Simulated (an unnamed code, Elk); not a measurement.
# What spin–orbit coupling does to the bands of TiPd

```
CELL_PARAMETERS angstrom
3.18000 0.00000 0.00000
0.00000 3.18000 0.00000
0.00000 0.00000 3.18000
ATOMIC_POSITIONS crystal
Ti 0.50000 0.50000 0.50000
Pd 0.00000 0.00000 0.00000
```

Atoms are numbered in the order listed.

The cell is COD entry 1523469, as deposited and not checked against the literature; nothing was relaxed.

Spin polarisation is left out, and whether a magnetic state lies lower isn't shown here.

All numbers are computed: DFT, PBE, all-electron APW+lo, Dirac cores, scalar-relativistic bands (Elk 11.2.3 with local patches); DFT, PBE, all-electron APW+lo, Dirac cores, scalar-relativistic bands with second-variational spin-orbit coupling (Elk 11.2.3 with local patches).

Settings: a Γ-centred 9×9×9 k mesh, Fermi–Dirac smearing of 0.0544 eV, R·Kmax = 8 on the mean sphere radius, lmax = 10, no spin polarisation; the unnamed code's LAPW agrees with Elk's plain run of this crystal in finding no gap (where the two part, Elk's levels and gaps are left out).

Levels between -6 and 4 eV, each run counted from its own valence-band top where it has a gap, else its Fermi level. Scalar levels are listed once for both spins; with the coupling every spinor state is counted. Levels near the edges of the range can cross them.

(1) At Γ (0.000, 0.000, 0.000) the scalar-relativistic levels are -5.14 (×2), -3.05 (×3), 0.40 (×2), 2.07 (×3). What are they with spin–orbit coupling?

(2) At R (0.500, 0.500, 0.500) the scalar-relativistic levels are -4.40 (×3), -1.94 (×2), -1.71 (×3), 2.27 (×2). What are they with spin–orbit coupling?

(3) At M (0.500, 0.500, 0.000) the scalar-relativistic levels are -5.33, -5.03, -3.97 (×2), -1.98, -0.77, 0.42 (×2), 0.83, 2.11 (×2), 2.22. What are they with spin–orbit coupling?

Answers

(1) -5.16 (×4), -3.14 (×4), -2.89 (×2), 0.40 (×4), 2.05 (×4), 2.12 (×2).

(2) -4.49 (×4), -4.28 (×2), -1.93 (×4), -1.81 (×2), -1.66 (×4), 2.28 (×4).

(3) -5.35 (×2), -5.05 (×2), -4.04 (×2), -3.91 (×2), -1.98 (×2), -0.77 (×2), 0.34 (×2), 0.50 (×2), 0.83 (×2), 2.09 (×2), 2.13 (×2), 2.23 (×2).

Wall-clock times with 2 atoms in the input: unnamed code, 35 s on one thread of Arm Neoverse V2. The times give a sense of scale. The hosts were shared, and the unnamed code was a development build.
